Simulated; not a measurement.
# LaZn (Pm-3m): settings compared

One crystal, LaZn, is run at these levels: PBEsol+D4, PBE+D3(BJ), r2SCAN+U; tasks: electric field gradients, band structure, density of states.

All numbers are computed with an electronic-structure code; they aren't measurements. Logs are shortened: lines on timing, memory, paths and dates and some standing lists are left out, and cuts for length are marked.

**1. The structure**

It takes space group Pm-3m (No. 221, cubic). The conventional cell has a = 3.750 Å, b = 3.750 Å, c = 3.750 Å, α = 90.00°, β = 90.00°, γ = 90.00°. Around La (site symmetry m-3m) lie 8 Zn at 3.25 Å. Zn (site symmetry m-3m) is surrounded by 8 La at 3.25 Å.

**2. Electric field gradients, PBEsol+D4, non-collinear spin, ferromagnetic start**

input.yaml

```yaml
crystal:
  lattice:
    - [3.75, 0.0, 0.0]
    - [0.0, 3.75, 0.0]
    - [0.0, 0.0, 3.75]
  atoms:
    - { symbol: La, position: [0.5, 0.5, 0.5], spin: 0.501, spin_axis: [0.289, 0.289, 0.289] }
    - { symbol: Zn, position: [0.0, 0.0, 0.0] }
hamiltonian:
  xc: pbesol
  pseudopotentials: { kind: paw }
  dispersion: d4
magnetization:
  noncollinear: true
  spin_orbit: false
kpoints:
  mp_grid: { grid: [5, 5, 5] }
scf:
  occupations: { method: methfessel_paxton, width: 0.2 }
output:
  forces: true
  stress: true
  eigenvalues: true
  efg: {}
  write_density: true
  write_potential: true
  elf: true
  volumetric_format: npy
```

Potentials or basis: built-in PAW.

Launch:

```bash
> dft run input.yaml --threads 2 --pin off --max-ram 5632MiB --backend cpu --events-out ev --progress --plain --runs-dir out
```

What it wrote:

```text
Warning: RAYON_NUM_THREADS=2 ignored (pool sized by the plan → 2); use --threads N
La: output.efg is read without spin–orbit coupling, which moves field gradients at and beside such atoms by some per cent and up to a factor of two; PAW files take it under magnetization.noncollinear and magnetization.spin_orbit
Engine: dft, x86_64-unknown-linux-gnu
Pseudopotentials: kind: paw
Pseudopotential: La, paw, valence charge 11, recommended cutoff 420 eV (normal), La.paw
Pseudopotential: Zn, paw, valence charge 12, recommended cutoff 420 eV (normal), Zn.paw
Functional definition: PBEsol
  exchange = pbesol_x
  correlation = pbesol_c
this run first makes a single point of its starting geometry on two collinear spin channels, or without spin where it has no moments, for its own SCFs to start from. `scf.lower_state_search: off` leaves that single point out
Crystal: 2 atoms, lattice volume = 52.734 Å³
Basis set: ecut = 420 eV, 1021 PW (Γ), exchange–correlation on 54×54×54 points (8 copies of the dense FFT grid, shifted against one another)
Bands: 16, of which v1, the nominal top of the filled ones, is band 12 counted from 1 (11 counted from 0)
Symmetry: 48 space group operations
Space group: Pm-3m (ITA 221), of the structure as read, at distance tolerance 3.8e-5 Å
Magnetic group: BNS 221.92 (UNI 1594), of the structure as read, at distance tolerance 3.8e-5 Å
k-points: 10 of 125
Non-local potential: La, projectors of the file, l = 0: 3, l = 1: 2, l = 2: 2, l = 3: 3
Non-local potential: Zn, projectors of the file, l = 0: 2, l = 1: 2, l = 2: 3, l = 3: 1
PAW form: soft (Blöchl's): semilocal exchange-correlation on the pseudo side does not see the compensation charge
PAW frozen core: La, regenerated for the run's functional, and the local potential with it (the file was generated under x = pbe(κ = 0.804, μ = 0.2195149727645171), c = pbe(β = 0.06672455060314922))
PAW frozen core: Zn, regenerated for the run's functional, and the local potential with it (the file was generated under x = pbe(κ = 0.804, μ = 0.2195149727645171), c = pbe(β = 0.06672455060314922))
PAW one-centre angular grid: La, 590 points (default); XC on 64 Gauss nodes
PAW one-centre angular grid: Zn, 590 points (default); XC on 64 Gauss nodes
Initial density: superposition of atomic densities (chi_scale 0.1, normalization cell)
Starting moments: Σ|m| = 0.501 μB on 1 of 2 sites
Initial wavefunctions: pseudopotential atomic-orbital guess
Functional: x = pbesol(κ = 0.804, μ = 0.12345679012345678), c = pbesol(β = 0.046)
SCF iter   1: F=—  HF=-9443.301089 eV  |F-HF|=—  |Δ(HF+E_count)|=         —  Δρ=2.56e-2 (↑2.56e-2 ↓2.31e-2)  dr2=1.07e0  dr2_m=2.68e-2  M=0.108 μB ∫|m|=0.113 μB  β_m=0.30  ethr=3.10e-3  ⟨swp⟩=4.5  Hψ=1376  notcnv=0
Mixer restart at iter 1: flushing history
preconditioner: auto → Kerker (q_TF=auto, 2.376 Å⁻¹)  [metal: Δε(μ)=0.134 eV  Ē_g=9.247 eV  σ=0.200 eV  W_gap=0.36  n_scr=18 (ndim 8)  ℏωp=23.4 eV  f_vac=0.000  D(μ)=1.46/eV (n_scr^D=6)]
spin=Collinear: Kerker preconditioning applied to the charge; magnetization (m = ρ↑ − ρ↓) channel mixes plain (no charge-response kernel on spin).
SCF iter   2: F=—  HF=-9443.145075 eV  |F-HF|=—  |Δ(HF+E_count)|=   1.56e-1  Δρ=1.20e-2 (↑1.20e-2 ↓8.97e-3)  dr2=2.36e-1  dr2_m=1.39e-2  M=0.088 μB ∫|m|=0.092 μB  β_m=0.37  ethr=3.10e-3  ⟨swp⟩=2.0  Hψ=720  notcnv=0
SCF iter   3: F=—  HF=-9443.118235 eV  |F-HF|=—  |Δ(HF+E_count)|=   2.68e-2  Δρ=7.04e-3 (↑7.04e-3 ↓5.63e-3)  dr2=9.54e-2  dr2_m=4.30e-3  M=0.063 μB ∫|m|=0.067 μB  β_m=0.51  ethr=1.03e-3  ⟨swp⟩=2.0  Hψ=554  notcnv=0
SCF iter   4: F=—  HF=-9443.092810 eV  |F-HF|=—  |Δ(HF+E_count)|=   2.54e-2  Δρ=2.02e-3 (↑2.02e-3 ↓1.85e-3)  dr2=3.22e-3  dr2_m=7.74e-5  M=0.021 μB ∫|m|=0.023 μB  β_m=0.75  ethr=4.15e-4  ⟨swp⟩=2.0  Hψ=561  notcnv=0
SCF iter   5: F=—  HF=-9443.096463 eV  |F-HF|=—  |Δ(HF+E_count)|=   3.65e-3  Δρ=4.50e-4 (↑4.50e-4 ↓4.49e-4)  dr2=2.76e-4  dr2_m=2.33e-5  M=0.007 μB ∫|m|=0.008 μB  β_m=0.83  ethr=1.40e-5  ⟨swp⟩=2.0  Hψ=724  notcnv=0
SCF iter   6: F=—  HF=-9443.096437 eV  |F-HF|=—  |Δ(HF+E_count)|=   2.61e-5  Δρ=1.03e-4 (↑9.35e-5 ↓1.03e-4)  dr2=1.17e-5  dr2_m=1.38e-6  M=0.003 μB ∫|m|=0.003 μB  β_m=0.86  ethr=1.20e-6  ⟨swp⟩=2.0  Hψ=554  notcnv=0
SCF iter   7: F=—  HF=-9443.080915 eV  |F-HF|=—  |Δ(HF+E_count)|=         —  Δρ=8.04e-5 (↑6.52e-5 ↓8.04e-5)  dr2=1.12e-5  dr2_m=2.11e-7  M=0.002 μB ∫|m|=0.002 μB  β_m=0.86  ethr=5.09e-8  ⟨swp⟩=2.1  Hψ=491  notcnv=0
Mixer restart at iter 7: flushing history
iteration 7: the input's own smearing fills from here on; a Gaussian of 0.2 eV has filled iterations ahead of it
SCF iter   8: F=—  HF=-9443.080913 eV  |F-HF|=—  |Δ(HF+E_count)|=   2.18e-6  S|Δr|=    0.00e0  Δρ=2.69e-5 (↑1.90e-5 ↓2.69e-5)  dr2=9.91e-7  dr2_m=8.05e-8  M=0.001 μB ∫|m|=0.001 μB  β_m=0.93  ethr=4.85e-8  ⟨swp⟩=2.3  Hψ=543  notcnv=0
SCF iter   9: F=—  HF=-9443.080913 eV  |F-HF|=—  |Δ(HF+E_count)|=   4.44e-7  S|Δr|=    0.00e0  Δρ=2.38e-5 (↑2.38e-5 ↓2.30e-5)  dr2=8.20e-7  dr2_m=2.31e-8  M=0.001 μB ∫|m|=0.001 μB  β_m=0.93  ethr=4.31e-9  ⟨swp⟩=2.1  Hψ=496  notcnv=0
SCF iter  10: F=—  HF=-9443.080913 eV  |F-HF|=—  |Δ(HF+E_count)|=   2.77e-7  S|Δr|=    0.00e0  Δρ=1.30e-5 (↑1.22e-5 ↓1.30e-5)  dr2=1.22e-7  dr2_m=1.18e-8  M=0.000 μB ∫|m|=0.000 μB  β_m=0.83  ethr=3.57e-9  ⟨swp⟩=2.0  Hψ=472  notcnv=0
SCF iter  11: F=—  HF=-9443.080913 eV  |F-HF|=—  |Δ(HF+E_count)|=   8.38e-9  S|Δr|=    0.00e0  Δρ=5.08e-6 (↑4.64e-6 ↓5.08e-6)  dr2=1.51e-8  dr2_m=3.91e-9  M=0.000 μB ∫|m|=0.000 μB  β_m=0.91  ethr=4.35e-10  ⟨swp⟩=2.9  Hψ=693  notcnv=0
SCF iter  12: F=—  HF=-9443.080913 eV  |F-HF|=—  |Δ(HF+E_count)|=   1.83e-8  S|Δr|=    0.00e0  Δρ=1.05e-6 (↑1.03e-6 ↓1.05e-6)  dr2=1.52e-10  dr2_m=4.73e-10  M=0.000 μB ∫|m|=0.000 μB  β_m=0.96  ethr=6.56e-11  ⟨swp⟩=3.0  Hψ=742  notcnv=0
SCF iter  13: F=—  HF=-9443.080913 eV  |F-HF|=—  |Δ(HF+E_count)|=   2.68e-9  S|Δr|=    0.00e0  Δρ=4.40e-7 (↑4.40e-7 ↓4.10e-7)  dr2=2.52e-11  dr2_m=7.62e-11  M=0.000 μB ∫|m|=0.000 μB  β_m=0.98  ethr=1.00e-12  ⟨swp⟩=3.0  Hψ=866  notcnv=0
SCF iter  14: F=-9443.080913 eV  HF=-9443.080913 eV  |F-HF|=1.82e-12  |Δ(HF+E_count)|=  5.04e-10  S|Δr|=    0.00e0  Δρ=6.77e-8 (↑6.77e-8 ↓6.67e-8)  dr2=3.18e-12  dr2_m=1.19e-12  M=0.000 μB ∫|m|=0.000 μB  ethr=1.00e-12  ⟨swp⟩=2.7  Hψ=656  notcnv=0
SCF 1 converged in 14 iterations: F = -9443.080913 eV  dr2 = 3.18e-12
this run first made a single point of its starting geometry. This run's own SCFs start from that state's density. Of the state that the single point found these notices stand: stability_check_not_made.
Bands: 32, of which v1, the nominal top of the filled ones, is band 23 counted from 1 (22 counted from 0)
Symmetry: 48 space group operations + 48 with time reversal
Moments: of one size on atoms that these operations exchange, one fixing the others by the rotation that the starting moments gave each, and all in one plane where the starting moments lie in one or along one axis (crystal.symmetry.detect: false holds none)
Initial density: read from a saved state, or passed on in memory by an earlier SCF of this step, an earlier step, the calling program or the single point that the run made first
Stability of the state it starts from, as read at its close in the collinear treatment: not read, because cold or Methfessel-Paxton smearing, or corrected tetrahedra, fill the levels in a way that the test cannot read (fill_not_monotonic); its run was given moments
Starting moments: Σ|m| = 0.501 μB on 1 of 2 sites; this step starts from the density that it was given
iter 1 solved again at ethr=1.65e-7 eV; its pass at ethr=3.10e-3 eV (dr2=3.79e-5 eV) is discarded
SCF iter   1: F=—  HF=-9443.080913 eV  |F-HF|=—  |Δ(HF+E_count)|=         —  Δρ=3.31e-7  dr2=3.57e-11  dr2_m=1.32e-12  ethr=1.65e-7  |M|=3.04e-6 ∫|m|=7.03e-6 μB  |m|>n=0.0e0 m-floor=0.0e0 τ_xc=1.1e-26  β_m=0.30  ⟨swp⟩=3.4  Hψ=2315  notcnv=0
eigensolver tolerance schedule: the retry pair's looser diagonalisation over-reported the residual by 1062569.61 of it (diagonalisation noise at an unbounded share of the residual, at the tolerance the schedule requests for it); recorded, not acted on — ethr = c·dr2/N_el stays at c = 1.0e-1
preconditioner: auto → Resta (q_TF=auto, 2.376 Å⁻¹)  ε∞=6.6  [insulator: Δε(μ)=0.292 eV  Ē_g=9.864 eV  σ=0.200 eV  W_gap=0.71  n_scr=18 (ndim 8)  ℏωp=23.4 eV  f_vac=0.000  D(μ)=1.69/eV (n_scr^D=18)  ε∞_Penn≈6.6]
spin=Noncollinear: Resta preconditioning applied to the charge; magnetization (m_x, m_y, m_z) channels mix plain (no charge-response kernel on spin).
SCF iter   2: F=-9443.080913 eV  HF=-9443.080913 eV  |F-HF|=0.00e0  |Δ(HF+E_count)|=   1.24e-8  S|Δr|=    0.00e0  Δρ=8.27e-8  dr2=3.14e-12  dr2_m=1.04e-12  ethr=1.00e-12  |M|=3.81e-6 ∫|m|=4.08e-6 μB  |m|>n=0.0e0 m-floor=0.0e0 τ_xc=1.4e-27  ⟨swp⟩=10.0  Hψ=2051  notcnv=0
WARN: the starting moments were not kept: the SCF closed with an absolute magnetisation of 4.0e-6 μB, where they sum to 0.501 μB in size (1 site). That is at most 0.1 of that sum. Measured as dr2_m measures the in/out step, that magnetisation stands 1.5e-12 eV from none, at or under the dr2_threshold of 1.0e-7 eV: it is no larger than a step whose dr2_m would equal this threshold. The system may hold no moment; this SCF shows only that its start led to no more than that. This SCF took its magnetisation from a saved state (the deck's checkpoint.read, a session's seed or a resume), or from the single point or search that the run made first, and not from the starting moments. Where the run's atoms have moved since that state, how it is taken is a key of its own (checkpoint.density_extrapolation: follow_atoms, where typed, takes the whole of its magnetisation to them with its atoms, but for some exceptions; the density_extrapolation keyword of a session's seed is the same key). To be rid of a resumed run's state, run its deck in a fresh run directory. To be rid of the state of a single point that the run made first, give starting moments in the input or, where a deck that gives them still makes one, type scf.lower_state_search: off. To try another start, run it without that state.
SCF 2 converged in 2 iterations: F = -9443.080913 eV  dr2 = 3.14e-12
SCF converged after 2 iterations
Stability not checked: this state was not tested for a lower state beside it, because cold or Methfessel-Paxton smearing, or corrected tetrahedra, fill the levels in a way that the test cannot read (fill_not_monotonic; see scf.lower_state_search)
Magnetization: |M| = 0.0000 μB,  M = (+0.0000, +0.0000, +0.0000) μB
Absolute magnetization: 0.0000 μB (∫|m|, with the PAW one-centre terms)
Moment direction: held on its axis by an average over the rotations of spin about it
  site 0: m = (+0.0000, +0.0000, +0.0000) μB, |m| = 0.0000 μB  (R = 1.34 Å)
  site 1: m = (-0.0000, -0.0000, -0.0000) μB, |m| = 0.0000 μB  (R = 1.34 Å)
Free energy (F): -9443.080913 eV
Harris-Foulkes:  -9443.080913 eV  (|F-HF|=0.00e0)
Internal energy: -9443.079459 eV  (E = F + TS)
E sigma→0 (E₀):  -9443.080550 eV
Entropy (-TS):   -0.001454 eV (-0.727 meV/atom)
Fermi energy:    10.609712 eV
--- Per-component energies (eV) ---
  E_band       = 0.808521
  E_kinetic    = 322.859437
  E_local      = -2093.426433  (includes V_loc(G=0)·N_el)
  E_nonlocal   = 707.524195
  E_hartree    = 858.795492
  E_xc         = -274.122947
  E_vxc        = -199.722920  (∫ρ·V_xc dr)
  E_paw        = -7115.279860  (= ΣΔE_a)
  E_vpaw       = -454.016434  (= ΣTr[D̂ρ^β])
  E_aug_tail   = -0.000358  (compensation charges beyond the density's cutoff)
  E_ewald      = -1850.056713
  E_disp       = -0.339136  (pairwise vdW)
  E_core_change = 0.966864  (= ΣΔE_core)
  E_smearing   = -0.001454  (= −TS)
  E_closure    = 0.000000  (closes the sum)
  Σ components = -9443.080913   (vs F -9443.080913, Δ=0.00e0)
--- Forces (eV/Å), atoms counted from 1 ---
  atom   1  La    -0.00000000     0.00000000     0.00000000
  atom   2  Zn     0.00000000     0.00000000     0.00000000
  max |Σ_I F_I| component: 1.64e-27 eV/Å
--- Stress (GPa, compression-positive) ---
       -3.962343       0.000000       0.000000
       -0.000000      -3.962343       0.000000
        0.000000       0.000000      -3.962343
  P = ⅓ Tr σ = -3.9623 GPa (-39.623 kbar)
--- PAW observables at the nuclei: V_zz in 10²¹ V/m², potentials from the cell's mean, atoms counted from 1 ---
  atom   1  La V_zz =    +0.000000   η = 0.0000   by run symmetry: forbidden
            electrostatic potential = -9875.718848 V   contact ρ = none
  atom   2  Zn V_zz =    -0.000000   η = 0.0000   by run symmetry: forbidden
            electrostatic potential = -3946.626423 V   contact ρ = none
--- Band table (eV; the first three rows and the last of 10) ---
  k-point 0: bands = ["-22.1645", "-22.1645", "-5.5033", "-5.5033", "-5.5033", "-5.5032", "-5.5032", "-5.5032", "3.6273", "3.6273", "3.6273", "3.6273", "3.7671", "3.7671", "3.7671", "3.7671", "3.7671", "3.7671", "4.5717", "4.5717", "10.2156", "10.2156", "10.2156", "10.2156", "12.3015", "12.3015", "12.3015", "12.3015", "12.3015", "12.3015", "12.4433", "12.4433"]
  k-point 1: bands = ["-22.1409", "-22.1409", "-5.8137", "-5.8137", "-5.4772", "-5.4772", "-5.4772", "-5.4772", "3.6438", "3.6438", "3.6919", "3.6919", "3.7675", "3.7675", "3.7675", "3.7675", "3.7711", "3.7711", "5.1848", "5.1848", "10.3144", "10.3145", "10.3597", "10.3597", "12.0415", "12.0415", "12.2309", "12.2309", "12.2309", "12.2309", "12.3708", "12.3708"]
  k-point 2: bands = ["-22.1024", "-22.1024", "-6.2689", "-6.2689", "-5.4345", "-5.4345", "-5.4345", "-5.4345", "3.6706", "3.6706", "3.7697", "3.7697", "3.7697", "3.7697", "3.7775", "3.7775", "3.7897", "3.7897", "6.6587", "6.6587", "8.7980", "8.7980", "10.6514", "10.6514", "11.8770", "11.8770", "11.8770", "11.8770", "12.2007", "12.2007", "12.3019", "12.3019"]
  k-point 9: bands = ["-21.9853", "-21.9853", "-6.0367", "-6.0367", "-6.0255", "-6.0255", "-6.0255", "-6.0255", "3.7224", "3.7224", "3.7576", "3.7576", "3.7576", "3.7576", "3.8582", "3.8582", "3.8582", "3.8582", "7.4966", "7.4966", "8.8899", "8.8899", "8.8899", "8.8899", "10.6896", "10.6896", "12.4278", "12.4278", "12.4278", "12.4278", "12.4451", "12.4451"]
```

Run time: 2.1 s. Hardware: 2 threads of AMD EPYC 9R45 (Zen 5), shared host; peak memory 0.54 GiB.

What came out:

```
Free energy            : -9443.0809 eV
Pressure               : -4.0 GPa
Band gap on the k mesh : none (metal or under the smearing width)
Net moment             : 0.00 μB per cell
Absolute moment        : 0.00 μB per cell
```

Moments on the atoms (μB; x, y, z):
```
La  0.00 0.00 0.00
Zn  0.00 0.00 0.00
```

Caveat: pairwise dispersion overbinds metals, which lowers pressure and volume; the PAW data sets come from PBE, with cores solved anew for the run's functional, which leaves a small shift of forces and pressure; the starting moments weren't kept. Spin-orbit coupling is left out, which matters for the levels of La.

**3. Band structure, PBE+D3(BJ)**

input.yaml

```yaml
crystal:
  lattice:
    - [3.75, 0.0, 0.0]
    - [0.0, 3.75, 0.0]
    - [0.0, 0.0, 3.75]
  atoms:
    - { symbol: La, position: [0.5, 0.5, 0.5] }
    - { symbol: Zn, position: [0.0, 0.0, 0.0] }
hamiltonian:
  xc: pbe
  pseudopotentials: { kind: paw }
  dispersion: d3bj
kpoints:
  mp_grid: { grid: [7, 7, 7] }
  band_path:
    path:
      - [[0.0, 0.0, 0.0], [0.0, 0.5, 0.0], [0.5, 0.5, 0.0], [0.0, 0.0, 0.0], [0.5, 0.5, 0.5], [0.0, 0.5, 0.0]]
      - [[0.5, 0.5, 0.0], [0.5, 0.5, 0.5]]
    npoints: 14
scf:
  occupations: { method: methfessel_paxton, width: 0.2 }
  n_extra_bands: 6
output:
  forces: true
  stress: true
  eigenvalues: true
  fatbands: false
```

Potentials or basis: built-in PAW.

Launch:

```bash
> dft run input.yaml --threads 2 --pin off --max-ram 5632MiB --backend cpu --events-out ev --progress --plain --runs-dir out
```

Wall time 0.62 s (2 threads of AMD EPYC 9R45 (Zen 5), shared host); peak memory 0.39 GiB.

Results (log left out):

```yaml
Free_energy: -9570.5307 eV
Pressure: -1.7 GPa
Band_gap_on_the_k_mesh: none (metal or under the smearing width)
```

Levels at the corners of the path, in eV from the Fermi level:
| point | band 9 | band 10 | band 11 | band 12 | band 13 | band 14 | band 15 | band 16 |
| --- | --- | --- | --- | --- | --- | --- | --- | --- |
| Γ | -6.79 | -5.98 | -0.36 | -0.36 | 1.72 | 1.72 | 1.72 | 1.86 |
| X | -6.76 | -3.24 | -2.49 | 0.14 | 1.20 | 1.20 | 1.58 | 1.79 |
| M | -6.68 | -4.15 | 0.38 | 0.53 | 0.53 | 1.70 | 1.84 | 1.84 |
| Γ | -6.79 | -5.98 | -0.36 | -0.36 | 1.72 | 1.72 | 1.72 | 1.86 |
| R | -6.68 | -2.05 | -2.05 | -2.05 | -1.53 | 1.89 | 1.89 | 1.89 |
| X | -6.76 | -3.24 | -2.49 | 0.14 | 1.20 | 1.20 | 1.58 | 1.79 |
| M | -6.68 | -4.15 | 0.38 | 0.53 | 0.53 | 1.70 | 1.84 | 1.84 |
| R | -6.68 | -2.05 | -2.05 | -2.05 | -1.53 | 1.89 | 1.89 | 1.89 |

Caveat: spin-orbit coupling is left out, which moves the levels of the heavy elements; pairwise dispersion overbinds metals, which lowers pressure and volume.

(Continued in part 2 of 2.)
